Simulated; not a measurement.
A plane-wave DFT run (scalar-relativistic PAW potentials unless the input names others): input and command.

```yaml
crystal:
  lattice:
    - [1.6842936936, -5.4512584206, 0.0]
    - [1.6842936936, 5.4512584206, 0.0]
    - [0.0, 0.0, 3.3531446]
  atoms:
    - { symbol: Na, position: [0.339311, 0.660689, 0.25], spin: 2.0 }
    - { symbol: Na, position: [0.660689, 0.339311, 0.75] }
    - { symbol: H, position: [0.04195634, 0.95804366, 0.25] }
    - { symbol: H, position: [0.95804366, 0.04195634, 0.75] }
    - { symbol: O, position: [0.86952565, 0.13047435, 0.75] }
    - { symbol: O, position: [0.13047435, 0.86952565, 0.25] }
basis:
  ecutwfc: 420
kpoints:
  mp_grid: { grid: [6, 6, 6] }
hamiltonian:
  xc: pbe
  dispersion: d3bj
scf:
  occupations: { method: gaussian, width: 0.02 }
  max_iter: 60
output:
  forces: true
  eigenvalues: true
  stress: true
relax:
  adjacent_minimum: "off"
  f_tol: 0.02
  max_steps: 70
  cell: { stress_tol: 0.1 }
```

```bash
dft run input.yaml --threads 2 --pin off --max-ram 5120MiB --backend cpu --events-out ev --progress --plain --runs-dir out
```

Task: Will this input run?

Result: The program refuses it, because of a moment without spin polarisation (crystal.atoms[0].spin: not typed → 2.0). Without that key it is accepted.

Abridged log:
```
Error: inconsistent input (magnetization.spin_polarized): false but per-atom `spin:`, `per_species`, `initial_magnetization`, `magnetic_field`, or `spin_locking` is set
```